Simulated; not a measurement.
input.yaml

```yaml
crystal:
  lattice:
    - [2.9980982045, 0.0, 0.0]
    - [0.0, 5.8248247352, 0.0]
    - [0.0, 0.0, 28.0111069969]
  atoms:
    - { symbol: Ge, position: [0.0, 0.169285081, 0.3034510561] }
    - { symbol: Pt, position: [0.5, 0.5, 0.3320405194] }
    - { symbol: Ge, position: [0.0, 0.830714919, 0.3606299828] }
    - { symbol: Ge, position: [0.5, 0.330714919, 0.4154240431] }
    - { symbol: Pt, position: [0.0, 0.0, 0.4440135065] }
    - { symbol: Ge, position: [0.5, 0.669285081, 0.4726029698] }
    - { symbol: Ge, position: [0.0, 0.169285081, 0.5273970302] }
    - { symbol: Pt, position: [0.5, 0.5, 0.5559864935] }
    - { symbol: Ge, position: [0.0, 0.830714919, 0.5845759569] }
    - { symbol: Ge, position: [0.5, 0.330714919, 0.6393700172] }
    - { symbol: Pt, position: [0.0, 0.0, 0.6679594806] }
    - { symbol: Ge, position: [0.5, 0.669285081, 0.6965489439] }
basis:
  ecutwfc: 420
kpoints:
  mp_grid: { grid: [10, 5, 1] }
hamiltonian:
  xc: pbe
scf:
  occupations: { method: gaussian, width: 0.1 }
output:
  forces: true
  eigenvalues: true
  write_density: true
  write_potential: true
  elf: true
  volumetric_format: npy
relax:
  adjacent_minimum: "off"
  f_tol: 0.03
  max_steps: 70
  constraints: [{ sites: [0, 1, 2, 3, 4, 5] }]
efield:
  axis: 3
  dipole_correction: true
  ramp_width: 0.04
```

Launched with
```bash
dft run input.yaml --threads 2 --pin off --max-ram 5120MiB --backend cpu --events-out ev --progress --plain --runs-dir out
```

The calculation used DFT PBE, scalar-relativistic, plane waves, PAW.

Part of what the program printed, abridged:

```
Pseudopotentials: kind: paw
Pseudopotential: Ge, paw, valence charge 14, recommended cutoff 420 eV (normal)
Pseudopotential: Pt, paw, valence charge 18, recommended cutoff 420 eV (normal)
Functional definition: PBE
Crystal: 12 atoms, lattice volume = 489.169 Å³
Basis set: ecut = 420 eV, 9413 PW (Γ), exchange–correlation on 48×80×384 points (8 copies of the dense FFT grid, shifted against one another)
Bands: 111, of which v1, the nominal top of the filled ones, is band 92 counted from 1 (91 counted from 0)
Symmetry: 2 space group operations
k-points: 18 of 50 (time reversal used)
Initial density: superposition of atomic densities (neutral atoms: chi_scale 0, normalization atom), corrected by the library's trained network
Initial wavefunctions: pseudopotential atomic-orbital guess
Functional: x = pbe(κ = 0.804, μ = 0.21951497), c = pbe(β = 0.06672455)
SCF iter   1: F=—  HF=-84453.733948 eV  |F-HF|=—  |Δ(HF+E_count)|=         —  Δρ=3.18e-3  dr2=7.05e-2  ethr=1.77e-3  p=0.000 e·Å  D=3.56e-14 V/Å  ΔV_dip= 0.00 eV  dr2_dipole=1.05e-6  V_vac-E_F(+/−)=4.58/4.58 eV  ⟨swp⟩=6.4  Hψ=7507  notcnv=0  defer=52
efield: sawtooth ramp at fractional position 0.9800 (placed from the atoms, in the widest stretch of the axis that holds none; the zero of the levels goes with the place), width 0.0400; the density the first Hamiltonian is built on has a dipole p = 0.000 e·Å; the dipole correction subtracts the counter field D = 3.56e-14 V/Å, which shifts the + side's vacuum level by  0.00 eV against the − side's; the planar-averaged density in the ramp window peaks in size at 2.4e-6 e/Å³
SCF iter   2: F=—  HF=-84453.731332 eV  |F-HF|=—  |Δ(HF+E_count)|=   2.62e-3  Δρ=2.37e-3  dr2=4.57e-2  ethr=3.83e-5  p= 0.000 e·Å  D=-1.15e-6 V/Å  ΔV_dip=0.00 eV  dr2_dipole=1.07e-6  V_vac-E_F(+/−)=4.60/4.60 eV  ⟨swp⟩=2.6  Hψ=4265  notcnv=0  defer=137
SCF iter   3: F=—  HF=-84453.723721 eV  |F-HF|=—  |Δ(HF+E_count)|=   7.61e-3  Δρ=4.45e-4  dr2=2.13e-3  ethr=2.48e-5  p=0.000 e·Å  D=1.01e-7 V/Å  ΔV_dip= 0.00 eV  dr2_dipole=1.15e-7  V_vac-E_F(+/−)=4.58/4.58 eV  ⟨swp⟩=2.0  Hψ=2370  notcnv=0  defer=137
SCF iter   4: F=—  HF=-84453.723772 eV  |F-HF|=—  |Δ(HF+E_count)|=   5.08e-5  Δρ=1.10e-4  dr2=8.76e-5  ethr=1.16e-6  p= 0.000 e·Å  D=-3.09e-6 V/Å  ΔV_dip=0.00 eV  dr2_dipole=7.87e-9  V_vac-E_F(+/−)=4.59/4.59 eV  ⟨swp⟩=2.2  Hψ=2425  notcnv=0  defer=137
SCF iter   5: F=-84453.723770 eV  HF=-84453.723779 eV  |F-HF|=9.30e-6  |Δ(HF+E_count)|=   7.12e-6  Δρ=3.99e-5  dr2=2.02e-5  ethr=4.76e-8  p= 0.000 e·Å  D=-1.63e-6 V/Å  ΔV_dip=0.00 eV  dr2_dipole=1.02e-9  V_vac-E_F(+/−)=4.59/4.59 eV  ⟨swp⟩=3.1  Hψ=3776  notcnv=0  defer=137
SCF iter   6: F=-84453.723781 eV  HF=-84453.723782 eV  |F-HF|=4.00e-7  |Δ(HF+E_count)|=   2.58e-6  Δρ=1.41e-5  dr2=2.42e-6  ethr=1.10e-8  p= 0.000 e·Å  D=-6.99e-7 V/Å  ΔV_dip=0.00 eV  dr2_dipole=1.87e-11  V_vac-E_F(+/−)=4.59/4.59 eV  ⟨swp⟩=18.8  Hψ=18602  notcnv=0
SCF 1 converged in 6 iterations: F = -84453.723781 eV  dr2 = 2.42e-6
relax step   1: F+E_penalty+E_count = -84453.72378117 eV  Δ(F+E_penalty+E_count) = +0.000e0 eV  max|allowed force component| = 4.825e-1 eV/Å  Δτ_max = 0.0000 Å  (6 SCF iters, dr2 threshold 2.25e-5 eV, accepted)
Initial density: handed on by an earlier stage of this run
Initial wavefunctions: those handed on with the density
SCF iter   1: F=—  HF=-84453.796374 eV  |F-HF|=—  |Δ(HF+E_count)|=         —  Δρ=6.09e-3  dr2=1.51e-1  ethr=1.01e-4  p= 0.000 e·Å  D=-2.27e-6 V/Å  ΔV_dip=0.00 eV  dr2_dipole=2.23e-2  V_vac-E_F(+/−)=4.59/4.59 eV  ⟨swp⟩=1.6  Hψ=6401  notcnv=0  defer=176
efield: sawtooth ramp at fractional position 0.9800 (handed on by an earlier solve), width 0.0400; the density the first Hamiltonian is built on has a dipole p =  0.000 e·Å; the dipole correction subtracts the counter field D = -2.27e-6 V/Å, which shifts the + side's vacuum level by +0.00 eV against the − side's; the planar-averaged density in the ramp window peaks in size at 7.2e-6 e/Å³
SCF iter   2: F=—  HF=-84453.784585 eV  |F-HF|=—  |Δ(HF+E_count)|=   1.18e-2  Δρ=2.42e-3  dr2=4.32e-2  ethr=8.20e-5  p=0.004 e·Å  D=1.32e-3 V/Å  ΔV_dip=-0.04 eV  dr2_dipole=9.28e-5  V_vac-E_F(+/−)=4.56/4.60 eV  ⟨swp⟩=2.0  Hψ=3506  notcnv=0  defer=176
SCF iter   3: F=—  HF=-84453.776023 eV  |F-HF|=—  |Δ(HF+E_count)|=   8.56e-3  Δρ=8.28e-4  dr2=7.28e-3  ethr=2.35e-5  p=0.004 e·Å  D=1.65e-3 V/Å  ΔV_dip=-0.05 eV  dr2_dipole=9.07e-4  V_vac-E_F(+/−)=4.55/4.60 eV  ⟨swp⟩=2.5  Hψ=3507  notcnv=0  defer=176
SCF iter   4: F=—  HF=-84453.774542 eV  |F-HF|=—  |Δ(HF+E_count)|=   1.48e-3  Δρ=1.36e-4  dr2=1.11e-4  ethr=3.95e-6  p=0.004 e·Å  D=1.35e-3 V/Å  ΔV_dip=-0.04 eV  dr2_dipole=9.55e-6  V_vac-E_F(+/−)=4.56/4.60 eV  ⟨swp⟩=2.6  Hψ=3585  notcnv=0  defer=181
SCF iter   5: F=—  HF=-84453.774549 eV  |F-HF|=—  |Δ(HF+E_count)|=   7.13e-6  Δρ=6.52e-5  dr2=4.16e-5  ethr=6.01e-8  p=0.004 e·Å  D=1.35e-3 V/Å  ΔV_dip=-0.04 eV  dr2_dipole=1.21e-6  V_vac-E_F(+/−)=4.56/4.60 eV  ⟨swp⟩=3.0  Hψ=3988  notcnv=0  defer=182
SCF iter   6: F=-84453.774548 eV  HF=-84453.774547 eV  |F-HF|=7.00e-7  |Δ(HF+E_count)|=   2.03e-6  Δρ=1.51e-5  dr2=1.51e-6  ethr=7.91e-9  p=0.004 e·Å  D=1.35e-3 V/Å  ΔV_dip=-0.04 eV  dr2_dipole=5.43e-8  V_vac-E_F(+/−)=4.56/4.60 eV  ⟨swp⟩=19.2  Hψ=19156  notcnv=0
SCF 2 converged in 6 iterations: F = -84453.774548 eV  dr2 = 1.51e-6
relax step   2: F+E_penalty+E_count = -84453.77454807 eV  Δ(F+E_penalty+E_count) = -5.077e-2 eV  max|allowed force component| = 1.300e-1 eV/Å  Δτ_max = 0.1497 Å  (6 SCF iters, dr2 threshold 1.46e-5 eV, accepted)
SCF iter   1: F=—  HF=-84453.777956 eV  |F-HF|=—  |Δ(HF+E_count)|=         —  Δρ=1.39e-3  dr2=5.07e-3  ethr=4.61e-5  p=0.004 e·Å  D=1.35e-3 V/Å  ΔV_dip=-0.04 eV  dr2_dipole=4.65e-4  V_vac-E_F(+/−)=4.56/4.60 eV  ⟨swp⟩=2.4  Hψ=3289  notcnv=0  defer=203
efield: sawtooth ramp at fractional position 0.9800 (handed on by an earlier solve), width 0.0400; the density the first Hamiltonian is built on has a dipole p = 0.004 e·Å; the dipole correction subtracts the counter field D = 1.35e-3 V/Å, which shifts the + side's vacuum level by -0.04 eV against the − side's; the planar-averaged density in the ramp window peaks in size at 6.2e-6 e/Å³
SCF iter   2: F=—  HF=-84453.777515 eV  |F-HF|=—  |Δ(HF+E_count)|=   4.41e-4  Δρ=4.49e-4  dr2=1.73e-3  ethr=2.76e-6  p=0.003 e·Å  D=1.20e-3 V/Å  ΔV_dip=-0.03 eV  dr2_dipole=9.08e-5  V_vac-E_F(+/−)=4.56/4.60 eV  ⟨swp⟩=2.5  Hψ=3873  notcnv=0  defer=203
SCF iter   3: F=—  HF=-84453.777142 eV  |F-HF|=—  |Δ(HF+E_count)|=   3.73e-4  Δρ=1.98e-4  dr2=3.98e-4  ethr=9.42e-7  p=0.003 e·Å  D=1.10e-3 V/Å  ΔV_dip=-0.03 eV  dr2_dipole=2.76e-5  V_vac-E_F(+/−)=4.56/4.60 eV  ⟨swp⟩=2.5  Hψ=3357  notcnv=0  defer=203
SCF iter   4: F=—  HF=-84453.777239 eV  |F-HF|=—  |Δ(HF+E_count)|=   9.60e-5  Δρ=3.50e-5  dr2=6.83e-6  ethr=2.16e-7  p=0.003 e·Å  D=1.16e-3 V/Å  ΔV_dip=-0.03 eV  dr2_dipole=4.56e-7  V_vac-E_F(+/−)=4.56/4.60 eV  ⟨swp⟩=2.4  Hψ=3355  notcnv=0  defer=203
SCF iter   5: F=—  HF=-84453.777237 eV  |F-HF|=—  |Δ(HF+E_count)|=   1.45e-6  Δρ=1.11e-5  dr2=1.12e-6  ethr=5.74e-10  p=0.003 e·Å  D=1.19e-3 V/Å  ΔV_dip=-0.03 eV  dr2_dipole=1.49e-8  V_vac-E_F(+/−)=4.56/4.60 eV  ⟨swp⟩=19.5  Hψ=18106  notcnv=0
SCF iter   6: F=-84453.777237 eV  HF=-84453.777237 eV  |F-HF|=9.06e-8  |Δ(HF+E_count)|=   9.30e-8  Δρ=2.94e-6  dr2=5.22e-8  ethr=5.74e-10  p=0.003 e·Å  D=1.19e-3 V/Å  ΔV_dip=-0.03 eV  dr2_dipole=3.02e-9  V_vac-E_F(+/−)=4.56/4.60 eV  ⟨swp⟩=12.9  Hψ=14968  notcnv=0
SCF 3 converged in 6 iterations: F = -84453.777237 eV  dr2 = 5.22e-8
relax step   3: F+E_penalty+E_count = -84453.77723724 eV  Δ(F+E_penalty+E_count) = -2.689e-3 eV  max|allowed force component| = 2.191e-2 eV/Å  Δτ_max = 0.0341 Å  (6 SCF iters, dr2 threshold 1.06e-6 eV, accepted)
SCF iter   1: F=—  HF=-84453.777248 eV  |F-HF|=—  |Δ(HF+E_count)|=         —  Δρ=3.01e-6  dr2=5.32e-8  ethr=2.89e-11  p=0.003 e·Å  D=1.19e-3 V/Å  ΔV_dip=-0.03 eV  dr2_dipole=2.92e-9  V_vac-E_F(+/−)=4.56/4.60 eV  ⟨swp⟩=1.0  Hψ=4752  notcnv=0
efield: sawtooth ramp at fractional position 0.9800 (handed on by an earlier solve), width 0.0400; the density the first Hamiltonian is built on has a dipole p = 0.003 e·Å; the dipole correction subtracts the counter field D = 1.19e-3 V/Å, which shifts the + side's vacuum level by -0.03 eV against the − side's; the planar-averaged density in the ramp window peaks in size at 6.2e-6 e/Å³
SCF iter   2: F=-84453.777237 eV  HF=-84453.777237 eV  |F-HF|=6.97e-8  |Δ(HF+E_count)|=   1.08e-5  Δρ=2.49e-6  dr2=8.41e-8  ethr=2.89e-11  p=0.003 e·Å  D=1.20e-3 V/Å  ΔV_dip=-0.03 eV  dr2_dipole=6.58e-9  V_vac-E_F(+/−)=4.56/4.60 eV  ⟨swp⟩=12.9  Hψ=14295  notcnv=0
SCF 4 converged in 2 iterations: F = -84453.777237 eV  dr2 = 8.41e-8
relax step   4: F+E_penalty+E_count = -84453.77723720 eV  Δ(F+E_penalty+E_count) = +3.506e-8 eV  max|allowed force component| = 2.188e-2 eV/Å  Δτ_max = 0.0000 Å  (2 SCF iters, accepted)
WARN: The output density's exchange-correlation potential varies sharply where the density is thin. Do not read a vacuum level from v_tot or v_xc, or from such a field of the output density. On a cell that repeats whose density bears no net charge and no dipole along the vacuum's axis use v_es (v_loc + v_h of the components); under efield.dipole_correction with no amplitude use v_es + v_field, which holds any external_charges[].barrier, or the levels of the report's work_function block, which leave it out; under a non-zero efield.amplitude the vacuum is tilted and has no level; on a cell that repeats and bears such a dipole with no correction it is tilted too, and efield.dipole_correction wi ...
SCF converged after 2 iterations
Free energy (F): -84453.777237 eV
Harris-Foulkes:  -84453.777237 eV  (|F-HF|=6.97e-8)
Internal energy: -84453.754749 eV  (E = F + TS)
E sigma→0 (E₀):  -84453.765993 eV
Entropy (-TS):   -0.022488 eV (-1.874 meV/atom)
Fermi energy:    3.643843 eV
Dipole field:    D = 0.001127 V/Å  (p = 0.003047 e·Å, saw-weighted, corrected)
Work function:   Φ+ = 4.5632 eV   Φ− = 4.5948 eV
Levels:          The Fermi level and band energies are counted from a zero that moves with the ramp; work functions are not
--- Per-component energies (eV) ---
  E_band       = -3674.900942
  E_kinetic    = 3437.586058
  E_local      = -282845.599328  (includes V_loc(G=0)·N_el)
  E_nonlocal   = 4133.866516
  E_hartree    = 138482.436035
  E_xc         = -1651.034241
  E_vxc        = -1726.868514  (∫ρ·V_xc dr)
  E_paw        = -53964.791646  (= ΣΔE_a)
  E_vpaw       = -3638.794946  (= ΣTr[D̂ρ^β])
  E_aug_tail   = 0.003499  (compensation charges beyond the density's cutoff)
  E_efield     = 0.000002  (sawtooth field / dipole correction)
  E_vefield    = 0.004225  (∫n·V_field dr)
  E_ewald      = 107953.778357
  E_smearing   = -0.022488  (= −TS)
--- Forces (eV/Å), atoms counted from 1 ---
  atom   1  Ge     0.00000000     0.48660604     0.16117338
  atom   2  Pt     0.00000000    -0.33398196     0.46704945
  atom   3  Ge     0.00000000    -0.24450153    -0.24802287
  atom   4  Ge     0.00000000    -0.01403243    -0.25082898
  atom   5  Pt     0.00000000    -0.04391001    -0.02865339
  atom   6  Ge     0.00000000     0.14278362    -0.09236820
  atom   7  Ge     0.00000000     0.00052714     0.00414607
  atom   8  Pt     0.00000000     0.01919230    -0.00440589
  atom   9  Ge     0.00000000    -0.01140283    -0.01652205
  atom  10  Ge     0.00000000     0.01183818     0.00519516
  atom  11  Pt     0.00000000    -0.01326473     0.02188226
  atom  12  Ge     0.00000000     0.00019905    -0.01872232
--- Band table (eV; the first three rows and the last of 18) ---
  k-point 0: bands = ["-95.1309", "-95.1136", "-94.9549", "-94.8343", "-49.4731", "-49.4486", "-49.3373", "-49.3323", "-49.3237", "-49.2552", "-49.2309", "-49.2052", "-49.1608", "-49.0668", "-49.0340", "-48.9338", "-21.1364", "-21.1194", "-21.0678", "-21.0599", "-21.0500", "-21.0414", "-21.0345", "-21.0268", "-21.0184", "-21.0074", "-20.9707", "-20.9624", "-20.9546", "-20.9324", "-20.8968", "-20.8895", "-20.8830", "-20.8805", "-20.8741", "-20.8730", "-20.8721", "-20.8631", "-20.8607", "-20.8511", "-20.8459", "-20.8452", "-20.8448", "-20.8442", "-20.8400", "-20.8282", "-20.8240", "-20.8222", "-20.7909", "-20.7840", "-20.7420", "-20.7351", "-20.7339", "-20.7256", "-20.7123", "-20.7100", "-8.51 ...
  k-point 1: bands = ["-95.1309", "-95.1136", "-94.9549", "-94.8343", "-49.4731", "-49.4486", "-49.3373", "-49.3322", "-49.3237", "-49.2552", "-49.2309", "-49.2052", "-49.1608", "-49.0668", "-49.0340", "-48.9338", "-21.1362", "-21.1191", "-21.0676", "-21.0598", "-21.0499", "-21.0414", "-21.0347", "-21.0273", "-21.0186", "-21.0080", "-20.9704", "-20.9619", "-20.9548", "-20.9325", "-20.8966", "-20.8896", "-20.8829", "-20.8808", "-20.8746", "-20.8729", "-20.8723", "-20.8629", "-20.8608", "-20.8527", "-20.8457", "-20.8456", "-20.8447", "-20.8440", "-20.8384", "-20.8288", "-20.8239", "-20.8223", "-20.7913", "-20.7842", "-20.7410", "-20.7347", "-20.7335", "-20.7254", "-20.7125", "-20.7102", "-8.32 ...
  k-point 2: bands = ["-95.1309", "-95.1136", "-94.9549", "-94.8343", "-49.4731", "-49.4486", "-49.3373", "-49.3322", "-49.3237", "-49.2552", "-49.2309", "-49.2053", "-49.1608", "-49.0668", "-49.0340", "-48.9338", "-21.1358", "-21.1187", "-21.0674", "-21.0597", "-21.0497", "-21.0414", "-21.0350", "-21.0282", "-21.0190", "-21.0089", "-20.9698", "-20.9612", "-20.9549", "-20.9327", "-20.8963", "-20.8897", "-20.8829", "-20.8811", "-20.8754", "-20.8726", "-20.8725", "-20.8627", "-20.8610", "-20.8546", "-20.8463", "-20.8455", "-20.8447", "-20.8437", "-20.8363", "-20.8295", "-20.8240", "-20.8224", "-20.7921", "-20.7846", "-20.7395", "-20.7341", "-20.7327", "-20.7250", "-20.7128", "-20.7104", "-7.78 ...
  k-point 17: bands = ["-95.1275", "-95.1102", "-94.9515", "-94.8309", "-49.4630", "-49.4385", "-49.3595", "-49.3349", "-49.3269", "-49.3235", "-49.3150", "-49.2664", "-49.1951", "-49.1385", "-49.0579", "-48.9250", "-21.0916", "-21.0795", "-21.0732", "-21.0667", "-21.0595", "-21.0509", "-21.0479", "-21.0316", "-21.0067", "-20.9889", "-20.9258", "-20.9217", "-20.9178", "-20.9134", "-20.9129", "-20.9096", "-20.9029", "-20.8923", "-20.8797", "-20.8761", "-20.8736", "-20.8536", "-20.8522", "-20.8474", "-20.8457", "-20.8437", "-20.8298", "-20.8234", "-20.8207", "-20.8192", "-20.8182", "-20.8128", "-20.7744", "-20.7693", "-20.7629", "-20.7550", "-20.7322", "-20.7268", "-20.6848", "-20.6827", "-5.3 ...
--- Relaxed structure (4 steps of the walk, 4 accepted, 0 SCFs on fresh bases) ---
  F+E_penalty+E_count = -84453.77723720 eV   max|allowed force component| = 2.188e-2 eV/Å
  atoms:
    - { symbol: Ge, position: [0.0, 0.16928508, 0.30345105] }
    - { symbol: Pt, position: [0.49999999, 0.49999999, 0.33204051] }
    - { symbol: Ge, position: [0.0, 0.83071491, 0.36062998] }
    - { symbol: Ge, position: [0.49999999, 0.33071491, 0.4154240431] }
    - { symbol: Pt, position: [0.0, 0.0, 0.44401350] }
    - { symbol: Ge, position: [0.49999999, 0.66928508, 0.47260296] }
    - { symbol: Ge, position: [0.0, 0.16900951, 0.52731504] }
    - { symbol: Pt, position: [0.49999999, 0.49687257, 0.55572675] }
    - { symbol: Ge, position: [0.0, 0.82597984, 0.58327932] }
    - { symbol: Ge, position: [0.49999999, 0.33252572, 0.63989769] }
    - { symbol: Pt, position: [0.0, -0.00048321, 0.66379990] }
    - { symbol: Ge, position: [0.49999999, 0.68378627, 0.69353074] }
```

The relaxation met its thresholds.

Time: 4.8 min on 2 threads of Arm Neoverse V2, with other jobs on the host, peak memory 1.3 GiB.

Spin–orbit coupling is left out, which can shift energies with elements as heavy as these.